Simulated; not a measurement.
**ScO2H in 4 trial structures**

ScO2H was placed in 4 structures, taken from a database of computed structures, borrowed from other compounds or built from prototypes, and relaxed with PBEsol and then r2SCAN+rVV10 in a plane-wave code, symmetry kept. Energies are static, from a final single point; gaps are the least over its mesh and special points. Computed values for non-magnetic cells; some structures come from databases, others from prototypes and may be hypothetical.

| start | ends in | volume (Å³/atom) | energy, r2SCAN+rVV10 (meV/atom) | gap, r2SCAN+rVV10 (eV) | shaken (PBEsol) |
| --- | --- | --- | --- | --- | --- |
| InAgSe2 type (No. 160) | R3m | 8.86 | 330 | 4.69 | falls 114 meV |
| database cell Cmc2_1 (8 atoms) | Cmc2_1 | 10.49 | 0 | 4.99 | returns (8 atoms) |
| ZnSiP2 type (No. 122) | I-42d | 9.87 | 953 | 3.71 | falls 823 meV |
| database cell R-3m (4 atoms) | R-3m | 9.94 | 59 | 4.53 | falls 15 meV |

Energies count from the lowest cell; the last column tells what a randomly displaced small cell does when relaxed without symmetry, which tests only the distortions that fit it.

Of the symmetric cells the lowest is the one started from database cell Cmc2_1 (8 atoms), which ends in Cmc2_1 (No. 36), 59 meV an atom below the next (database cell R-3m (4 atoms)). Other structures, not tried here, could lie lower.

The falls are PBEsol's, in meV an atom on the shaken cell's own mesh; a cell that falls isn't a minimum, and its place in the table may change once it distorts.

The cells in order of energy (the first three):
- database cell Cmc2_1 (8 atoms): Cmc2_1, 10.49 Å³ an atom. Around Sc lie 6 O at 2.07–2.15 Å; around H lie 1 O at 0.99 Å; around O lie 4 Sc at 2.07–2.15 Å; around O lie 1 H at 0.99 Å and 2 Sc at 2.12 Å.
- database cell R-3m (4 atoms): R-3m, 9.94 Å³ an atom. Around Sc lie 6 O at 2.12 Å; around H lie 2 O at 1.20 Å; around O lie 1 H at 1.20 Å and 3 Sc at 2.12 Å.
- InAgSe2 type (No. 160): R3m, 8.86 Å³ an atom. Sc is surrounded by 8 O at 1.94–2.44 Å; H is surrounded by 1 O at 0.97 Å; O is surrounded by 1 H at 0.97 Å and 4 Sc at 2.24–2.44 Å; O is surrounded by 4 Sc at 1.94–2.37 Å.

The lowest symmetric cell:
```yaml
crystal:
  lattice:
    - [1.62133, -6.43475, 0.00000]
    - [1.62133, 6.43475, 0.00000]
    - [0.00000, 0.00000, 4.02074]
  atoms:
    - { symbol: Sc, position: [0.32418, 0.67582, 0.74862] }
    - { symbol: Sc, position: [0.67582, 0.32418, 0.24862] }
    - { symbol: H, position: [0.98401, 0.01599, 0.56865] }
    - { symbol: H, position: [0.01599, 0.98401, 0.06865] }
    - { symbol: O, position: [0.71486, 0.28514, 0.74794] }
    - { symbol: O, position: [0.28514, 0.71486, 0.24794] }
    - { symbol: O, position: [0.93036, 0.06964, 0.74538] }
    - { symbol: O, position: [0.06964, 0.93036, 0.24538] }
```

Wall-clock times with 4 to 8 atoms in the input: r2SCAN+rVV10 single point (4 runs), 9.6 to 36 s each; r2SCAN+rVV10 relaxation (4 runs), 21 s to 1.8 min each; PBEsol relaxation (8 runs), 8.7 s to 7.1 min each. They ran on 2 to 4 threads of Arm Neoverse N1 or Arm Neoverse V1. Launch command of the longest: `dft run input.yaml --threads 4 --pin off --max-ram 4608MiB --backend cpu --events-out ev --progress --plain --runs-dir out`. This isn't a like-for-like benchmark. The hosts were shared with other jobs. The program was a development build.
